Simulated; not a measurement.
**TaAl3: response to strain**

TaAl3 is deformed so: equal xx and yy strain of -2 %. What stress and forces result, by LAPW, PAW and all-electron datasets made for the crystal?

Computed with an electronic-structure code (DFT LDA, scalar-relativistic, unless a step's input says otherwise).

## (1) The structure to begin with

It takes space group I4/mmm (No. 139, tetragonal). Conventional cell: a = 3.841 Å, b = 3.841 Å, c = 8.540 Å, α = 90.00°, β = 90.00°, γ = 90.00°. Around Ta (site symmetry 4/mmm) lie 12 Al at 2.72 to 2.87 Å. Al (site symmetry 4/mmm) is surrounded by 4 Ta at 2.72 Å and 8 Al at 2.87 Å. Al (site symmetry -4m2) has 8 Al at 2.72 to 2.87 Å and 4 Ta at 2.87 Å in its first shell of neighbours.

As a file:

```
CELL_PARAMETERS angstrom
-1.92060 1.92060 4.27010
1.92060 -1.92060 4.27010
1.92060 1.92060 -4.27010
ATOMIC_POSITIONS crystal
Ta 0.50000 0.50000 0.00000
Al 0.00000 0.00000 0.00000
Al 0.75000 0.25000 0.50000
Al 0.25000 0.75000 0.50000
```

Atoms are numbered in the order of the input: Ta1, Al2, Al3, Al4.

## (2) The deformed structure

Space group I4/mmm before, I4/mmm after.

## (3) Full-potential LAPW

Input file input.yaml:

```yaml
crystal:
  lattice:
    - [-1.882188, 1.882188, 4.2701]
    - [1.882188, -1.882188, 4.2701]
    - [1.882188, 1.882188, -4.2701]
  atoms:
    - { symbol: Ta, position: [0.5, 0.5, 0.0] }
    - { symbol: Al, position: [0.0, 0.0, 0.0] }
    - { symbol: Al, position: [0.75, 0.25, 0.5] }
    - { symbol: Al, position: [0.25, 0.75, 0.5] }
kpoints:
  mp_grid: { grid: [15, 15, 15] }
  band_path:
    path:
      - [0.0, 0.0, 0.0]
      - [0.0, 0.0, 0.5]
      - [0.25, 0.25, 0.25]
      - [0.0, 0.5, 0.0]
      - [0.0, 0.0, 0.0]
      - [0.5, 0.5, -0.5]
      - [0.2985724397, 0.7014275603, -0.2985724397]
      - [-0.2985724397, 0.2985724397, 0.2985724397]
      - [0.0, 0.0, 0.0]
    npoints: 5
scf:
  occupations: { method: fermi_dirac, width: 0.05 }
hamiltonian:
  xc: lda
  pseudopotentials: { kind: all_electron, lapw: { basis_error: 0.001 } }
output:
  forces: true
  stress: true
  eigenvalues: true
```

On the command line:

```sh
$ dft run input.yaml --threads 1 --pin off --max-ram 4096MiB --backend cpu --events-out ev --progress --plain --runs-dir out
```

Output:

```text
LAPW: plane waves up to 7.898 Å⁻¹, error target 1.0e-3 eV per atom; small_component_spin mean_spin; Al in spheres of 1.176 Å, 11 of its electrons in bands, Dirac shells []; Ta in spheres of 1.486 Å, 37 of its electrons in bands, Dirac shells []
Engine: dft
Pseudopotentials: kind: all_electron
Pseudopotential: Ta, LAPW, valence charge 37, Koelling and Harmon's equation, gaussian nucleus
Pseudopotential: Al, LAPW, valence charge 11, Koelling and Harmon's equation, gaussian nucleus
Functional definition: SPW92
  exchange = slater_x
  correlation = pw_c
Crystal: 4 atoms, lattice volume = 60.510 Å³
Basis set: ecut = 237.6862546389797 eV, 495 PW (Γ), FFT grids on a1+a3, a2+a3, a3, exchange–correlation at level 2
Bands: 42, of which v1, the nominal top of the filled ones, is band 35 counted from 1 (34 counted from 0)
Symmetry: 16 space group operations
Space group: I4/mmm (ITA 139), of the structure as read, at distance tolerance 3.9e-5 Å
k-points: 288 of 3375
Non-local potential: Ta, projectors of the file, none
Non-local potential: Al, projectors of the file, none
Initial density: superposition of atomic densities (chi_scale 0.1, normalization cell, long waves kept (reshape's long-wave potential 0.00 eV rms))
Initial wavefunctions: plane waves of lowest kinetic energy (no species holds an atomic orbital)
Functional: x = slater, c = lda
iter 1 solved again at ethr=5.54e-4 eV; its pass at ethr=1.00e-1 eV (dr2=3.88e-1 eV) is discarded
SCF iter   1: F=—  HF=-444070.124900 eV  |F-HF|=—  |Δ(HF+E_count)|=         —  Δρ=2.48e-2  dr2=3.88e-1  ethr=5.54e-4  ⟨swp⟩=2.2  Hψ=79326  notcnv=0
preconditioner: auto → Kerker (q_TF=auto, 2.795 Å⁻¹)  [metal: Δε(μ)=0.006 eV  Ē_g=14.929 eV  σ=0.050 eV  W_gap=0.03  n_scr=30 (ndim 8)  ℏωp=25.3 eV  f_vac=0.000  D(μ)=0.57/eV (n_scr^D=0)]
SCF iter   2: F=—  HF=-444069.971351 eV  |F-HF|=—  |Δ(HF+E_count)|=   1.54e-1  Δρ=1.76e-2  dr2=3.01e-1  ethr=5.54e-4  ⟨swp⟩=2.0  Hψ=36278  notcnv=0
SCF iter   3: F=—  HF=-444069.900104 eV  |F-HF|=—  |Δ(HF+E_count)|=   7.12e-2  Δρ=9.43e-3  dr2=5.94e-2  ethr=4.30e-4  ⟨swp⟩=2.0  Hψ=36269  notcnv=0
SCF iter   4: F=—  HF=-444069.869846 eV  |F-HF|=—  |Δ(HF+E_count)|=   3.03e-2  Δρ=3.49e-3  dr2=9.92e-3  ethr=8.49e-5  ⟨swp⟩=2.0  Hψ=34368  notcnv=0
iter 5 solved again at ethr=7.98e-7 eV; its pass at ethr=1.42e-5 eV (dr2=5.59e-4 eV) is discarded
SCF iter   5: F=—  HF=-444069.869841 eV  |F-HF|=—  |Δ(HF+E_count)|=         —  Δρ=7.16e-4  dr2=5.57e-4  ethr=7.98e-7  ⟨swp⟩=2.0  Hψ=59207  notcnv=0
the basis was enlarged: its passes take 242.2 KiB over the memory plan, 1 of 1 planned eigensolver slots
SCF iter   6: F=—  HF=-444069.868446 eV  |F-HF|=—  |Δ(HF+E_count)|=   1.39e-3  Δρ=3.20e-4  dr2=4.84e-5  ethr=7.96e-7  ⟨swp⟩=2.0  Hψ=34326  notcnv=0
SCF iter   7: F=—  HF=-444069.868435 eV  |F-HF|=—  |Δ(HF+E_count)|=   1.14e-5  Δρ=1.38e-4  dr2=1.08e-5  ethr=6.91e-8  ⟨swp⟩=2.0  Hψ=34326  notcnv=0
SCF iter   8: F=—  HF=-444069.868434 eV  |F-HF|=—  |Δ(HF+E_count)|=   7.86e-7  Δρ=3.62e-5  dr2=1.46e-6  ethr=1.55e-8  ⟨swp⟩=2.0  Hψ=34329  notcnv=0
SCF iter   9: F=—  HF=-444069.868434 eV  |F-HF|=—  |Δ(HF+E_count)|=   4.42e-7  Δρ=1.10e-5  dr2=1.18e-7  ethr=2.08e-9  ⟨swp⟩=2.0  Hψ=34326  notcnv=0
SCF iter  10: F=-444069.868434 eV  HF=-444069.868434 eV  |F-HF|=4.60e-9  |Δ(HF+E_count)|=   1.83e-8  Δρ=2.74e-6  dr2=7.68e-9  ethr=1.68e-10  ⟨swp⟩=2.0  Hψ=34326  notcnv=0
SCF 1 converged in 10 iterations: F = -444069.868434 eV  dr2 = 7.68e-9
NSCF: frozen V_eff on 41 k-points
SCF converged after 10 iterations
Free energy (F): -444069.868434 eV
Harris-Foulkes:  -444069.868434 eV  (|F-HF|=4.60e-9)
Internal energy: -444069.862889 eV  (E = F + TS)
E sigma→0 (E₀):  -444069.865661 eV
Entropy (-TS):   -0.005545 eV (-1.386 meV/atom)
Fermi energy:    15.476383 eV
--- Per-component energies (eV) ---
  E_band       = -3517.065617
  E_kinetic    = 493300.928198
  E_xc         = -9821.143366
  E_electrostatic = -927549.647720  (all electrons and nuclei)
  E_smearing   = -0.005545  (= −TS)
  E_closure    = 0.000000  (closes the sum)
  E_atoms      = -444045.204840  (free atoms, spherical and without spin; not in F)
  Σ components = -444069.868434   (vs F -444069.868434, Δ=0.00e0)
  Basis errors (estimates in eV, not in F): energy 3.4e-4 per atom: plane waves 3.0e-4 (1.6e-4 summed), levels above the bands 1.2e-53, relativity 4.5e-9, radial functions 4.1e-5, core shells 4.4e-7; eigenvalues (radial functions only) 1.2e-6; not estimated: angular momenta, meshes, grids; target (lapw.basis_error) 1.0e-3; muffin-tin radii Al 1.176 Å, Ta 1.486 Å
--- Forces (eV/Å), atoms counted from 1 ---
  atom   1  Ta    -0.00000000     0.00000000     0.00000000
  atom   2  Al     0.00000000     0.00000000     0.00000000
  atom   3  Al     0.00000000    -0.00000000     0.00000000
  atom   4  Al     0.00000000    -0.00000000     0.00000000
  max |Σ_I F_I| component: 2.60e-18 eV/Å
--- Stress (GPa, compression-positive) ---
        2.369630       0.000000       0.000000
        0.000000       2.369630      -0.000000
        0.000000      -0.000000      -2.693823
  P = ⅓ Tr σ = 0.6818 GPa (6.818 kbar)
--- Band table (eV; the first three rows and the last of 288) ---
  k-point 0: bands = ["-200.6783", "-200.6366", "-200.6300", "-200.6209", "-200.6209", "-86.7067", "-86.6315", "-86.6258", "-52.0415", "-48.9528", "-48.8823", "-48.8823", "-48.8469", "-48.8469", "-48.8206", "-48.8206", "-48.8101", "-48.8056", "-18.6729", "-18.6729", "-18.5154", "-3.9683", "-3.9683", "-3.9368", "-3.9121", "-3.9097", "-3.9097", "-3.9018", "4.3301", "11.1802", "12.3020", "12.4941", "13.2338", "13.2338", "15.6578", "16.9798", "16.9798", "17.4254", "17.5096", "19.8714", "20.4922", "20.4922"]
  k-point 1: bands = ["-200.6783", "-200.6366", "-200.6300", "-200.6209", "-200.6209", "-86.7067", "-86.6314", "-86.6259", "-52.0415", "-48.9528", "-48.8823", "-48.8822", "-48.8470", "-48.8457", "-48.8219", "-48.8206", "-48.8100", "-48.8057", "-18.6757", "-18.6752", "-18.5150", "-3.9683", "-3.9683", "-3.9367", "-3.9120", "-3.9098", "-3.9097", "-3.9019", "4.4364", "11.2795", "12.0886", "12.4712", "12.9468", "13.4583", "15.0876", "17.1034", "17.1404", "17.4133", "17.8303", "20.0054", "20.5142", "20.7740"]
  k-point 2: bands = ["-200.6783", "-200.6366", "-200.6300", "-200.6209", "-200.6209", "-86.7067", "-86.6310", "-86.6262", "-52.0413", "-48.9528", "-48.8824", "-48.8821", "-48.8473", "-48.8422", "-48.8254", "-48.8203", "-48.8097", "-48.8059", "-18.6835", "-18.6818", "-18.5139", "-3.9685", "-3.9684", "-3.9362", "-3.9117", "-3.9101", "-3.9099", "-3.9021", "4.7513", "11.5662", "11.7429", "12.3172", "12.4207", "13.7837", "14.0195", "17.2760", "17.2915", "17.4179", "18.7550", "20.0125", "20.6364", "21.3650"]
  k-point 287: bands = ["-200.6783", "-200.6366", "-200.6300", "-200.6209", "-200.6209", "-86.7067", "-86.6314", "-86.6258", "-52.0417", "-48.9522", "-48.8827", "-48.8827", "-48.8461", "-48.8461", "-48.8211", "-48.8211", "-48.8104", "-48.8056", "-18.6760", "-18.6731", "-18.5214", "-3.9685", "-3.9682", "-3.9364", "-3.9118", "-3.9101", "-3.9100", "-3.9020", "6.4614", "6.6679", "11.8678", "13.5825", "14.1611", "14.7692", "15.3236", "15.4243", "15.9108", "18.4874", "20.7436", "20.8937", "20.9962", "21.3243"]
```

Run time: 61 s. Hardware: 1 thread of AMD EPYC 9R45 (Zen 5), shared host; peak memory 1.5 GiB.

This run gives: pressure 0.68 GPa; no gap.

## (4) Frozen-core PAW

Input file input.yaml:

```yaml
crystal:
  lattice:
    - [-1.882188, 1.882188, 4.2701]
    - [1.882188, -1.882188, 4.2701]
    - [1.882188, 1.882188, -4.2701]
  atoms:
    - { symbol: Ta, position: [0.5, 0.5, 0.0] }
    - { symbol: Al, position: [0.0, 0.0, 0.0] }
    - { symbol: Al, position: [0.75, 0.25, 0.5] }
    - { symbol: Al, position: [0.25, 0.75, 0.5] }
kpoints:
  mp_grid: { grid: [15, 15, 15] }
scf:
  occupations: { method: fermi_dirac, width: 0.05 }
hamiltonian:
  xc: lda
  pseudopotentials: { kind: paw }
output:
  forces: true
  stress: true
  eigenvalues: true
  efg: { contact_densities: true }
```

On the command line:

```sh
$ dft run input.yaml --threads 1 --pin off --max-ram 4096MiB --backend cpu --events-out ev --progress --plain --runs-dir out
```

Output:

```text
Ta: output.efg is read without spin–orbit coupling, which moves field gradients at and beside such atoms by some per cent and up to a factor of two; PAW files take it under magnetization.noncollinear and magnetization.spin_orbit
Engine: dft
Pseudopotentials: kind: paw
Pseudopotential: Ta, paw, valence charge 13, recommended cutoff 420 eV (normal)
Pseudopotential: Al, paw, valence charge 3, recommended cutoff 420 eV (normal)
Functional definition: SPW92
  exchange = slater_x
  correlation = pw_c
Crystal: 4 atoms, lattice volume = 60.510 Å³
Basis set: ecut = 420 eV, 1195 PW (Γ)
Bands: 15, of which v1, the nominal top of the filled ones, is band 11 counted from 1 (10 counted from 0)
Symmetry: 16 space group operations
Space group: I4/mmm (ITA 139), of the structure as read, at distance tolerance 3.9e-5 Å
k-points: 288 of 3375
Non-local potential: Ta, projectors of the file, l = 0: 3, l = 1: 2, l = 2: 2, l = 3: 1
Non-local potential: Al, projectors of the file, l = 0: 2, l = 1: 2, l = 2: 1
PAW form: soft (Blöchl's): semilocal exchange-correlation on the pseudo side does not see the compensation charge
PAW frozen core: Ta, regenerated for the run's functional, and the local potential with it (the file was generated under x = pbe(κ = 0.804, μ = 0.2195149727645171), c = pbe(β = 0.06672455060314922))
PAW frozen core: Al, regenerated for the run's functional, and the local potential with it (the file was generated under x = pbe(κ = 0.804, μ = 0.2195149727645171), c = pbe(β = 0.06672455060314922))
PAW one-centre angular grid: Ta, 590 points (default); XC on 64 Gauss nodes
PAW one-centre angular grid: Al, 110 points (default); XC on 64 Gauss nodes
Initial density: superposition of atomic densities (neutral atoms: chi_scale 0, normalization atom), corrected by the library's trained network
Initial wavefunctions: pseudopotential atomic-orbital guess
Functional: x = slater, c = lda
SCF iter   1: F=—  HF=-11222.562541 eV  |F-HF|=—  |Δ(HF+E_count)|=         —  Δρ=5.64e-3  dr2=3.38e-2  ethr=1.77e-3  ⟨swp⟩=5.9  Hψ=26342  notcnv=0
preconditioner: auto → Kerker (q_TF=auto, 2.305 Å⁻¹)  [metal: Δε(μ)=0.006 eV  Ē_g=6.256 eV  σ=0.050 eV  W_gap=0.03  n_scr=10 (ndim 8)  ℏωp=17.9 eV  f_vac=0.000  D(μ)=0.64/eV (n_scr^D=0)]
SCF iter   2: F=—  HF=-11222.556174 eV  |F-HF|=—  |Δ(HF+E_count)|=   6.37e-3  Δρ=2.56e-3  dr2=4.29e-3  ethr=1.54e-4  ⟨swp⟩=1.4  Hψ=6788  notcnv=0
SCF iter   3: F=—  HF=-11222.555169 eV  |F-HF|=—  |Δ(HF+E_count)|=   1.01e-3  Δρ=8.42e-4  dr2=4.16e-4  ethr=1.95e-5  ⟨swp⟩=1.9  Hψ=5083  notcnv=0
SCF iter   4: F=—  HF=-11222.555045 eV  |F-HF|=—  |Δ(HF+E_count)|=   1.24e-4  Δρ=1.21e-4  dr2=1.28e-5  ethr=1.89e-6  ⟨swp⟩=2.4  Hψ=6265  notcnv=0
SCF iter   5: F=—  HF=-11222.555042 eV  |F-HF|=—  |Δ(HF+E_count)|=   2.90e-6  Δρ=1.68e-5  dr2=2.01e-7  ethr=5.80e-8  ⟨swp⟩=2.0  Hψ=6019  notcnv=0
SCF iter   6: F=-11222.555042 eV  HF=-11222.555042 eV  |F-HF|=3.06e-10  |Δ(HF+E_count)|=   3.52e-8  Δρ=1.68e-6  dr2=1.43e-9  ethr=4.55e-10  ⟨swp⟩=5.0  Hψ=19032  notcnv=0
SCF 1 converged in 6 iterations: F = -11222.555042 eV  dr2 = 1.43e-9
SCF converged after 6 iterations
Free energy (F): -11222.555042 eV
Harris-Foulkes:  -11222.555042 eV  (|F-HF|=3.06e-10)
Internal energy: -11222.549477 eV  (E = F + TS)
E sigma→0 (E₀):  -11222.552260 eV
Entropy (-TS):   -0.005564 eV (-1.391 meV/atom)
Fermi energy:    12.107078 eV
--- Per-component energies (eV) ---
  E_band       = -130.320087
  E_kinetic    = 442.981792
  E_local      = -951.127015  (includes V_loc(G=0)·N_el)
  E_nonlocal   = 54.958905
  E_hartree    = 375.486212
  E_xc         = -338.158039
  E_vxc        = -296.158876  (∫ρ·V_xc dr)
  E_paw        = -9480.338765  (= ΣΔE_a)
  E_vpaw       = -131.947414  (= ΣTr[D̂ρ^β])
  E_aug_tail   = 0.000133  (compensation charges beyond the density's cutoff)
  E_ewald      = -1326.778753
  E_core_change = 0.426052  (= ΣΔE_core)
  E_smearing   = -0.005564  (= −TS)
  E_closure    = 0.000000  (closes the sum)
  Σ components = -11222.555042   (vs F -11222.555042, Δ=0.00e0)
--- Forces (eV/Å), atoms counted from 1 ---
  atom   1  Ta     0.00000000    -0.00000000    -0.00000000
  atom   2  Al     0.00000000     0.00000000     0.00000000
  atom   3  Al     0.00000000    -0.00000000     0.00000000
  atom   4  Al     0.00000000    -0.00000000     0.00000000
  max |Σ_I F_I| component: 6.94e-17 eV/Å
--- Stress (GPa, compression-positive) ---
        2.551711       0.000000       0.000000
        0.000000       2.551711       0.000000
        0.000000       0.000000      -2.554754
  P = ⅓ Tr σ = 0.8496 GPa (8.496 kbar)
--- PAW observables at the nuclei: V_zz in 10²¹ V/m², potentials from the cell's mean, atoms counted from 1 ---
  atom   1  Ta V_zz =   -21.756890   η = 0.0000   by run symmetry: allowed
            electrostatic potential = -14492.159648 V   contact ρ = 8123634.516389 e/Å³
  atom   2  Al V_zz =    +4.537985   η = 0.0000   by run symmetry: allowed
            electrostatic potential = -1236.468749 V   contact ρ = 9987.206484 e/Å³
  atom   3  Al V_zz =    -0.837406   η = 0.0000   by run symmetry: allowed
            electrostatic potential = -1236.370944 V   contact ρ = 9984.005146 e/Å³
  atom   4  Al V_zz =    -0.837406   η = 0.0000   by run symmetry: allowed
            electrostatic potential = -1236.370944 V   contact ρ = 9984.005146 e/Å³
--- Band table (eV; the first three rows and the last of 288) ---
  k-point 0: bands = ["-55.3842", "-22.0212", "-22.0212", "-21.8571", "0.9660", "7.8118", "8.9350", "9.1231", "9.8683", "9.8683", "12.2850", "13.6072", "13.6072", "14.0625", "14.1259"]
  k-point 1: bands = ["-55.3841", "-22.0240", "-22.0235", "-21.8567", "1.0721", "7.9111", "8.7222", "9.1003", "9.5811", "10.0921", "11.7169", "13.7308", "13.7658", "14.0331", "14.4679"]
  k-point 2: bands = ["-55.3838", "-22.0317", "-22.0301", "-21.8555", "1.3866", "8.1979", "8.3769", "8.9507", "9.0503", "10.4163", "10.6506", "13.8992", "13.9176", "14.0456", "15.3943"]
  k-point 287: bands = ["-55.3841", "-22.0244", "-22.0215", "-21.8628", "3.0947", "3.3014", "8.4966", "10.2142", "10.7951", "11.4023", "11.9538", "12.0546", "12.5402", "15.1055", "17.3840"]
```

It took 5.3 s on 1 thread of AMD EPYC 9R45 (Zen 5), shared host; peak memory 0.59 GiB.

In short: pressure 0.85 GPa; no gap; Vzz Ta1 -21.76 (η = 0.00), Al2 4.54 (η = 0.00), Al3 -0.84 (η = 0.00) (10²¹ V/m²).

[end of part 1 of 2]
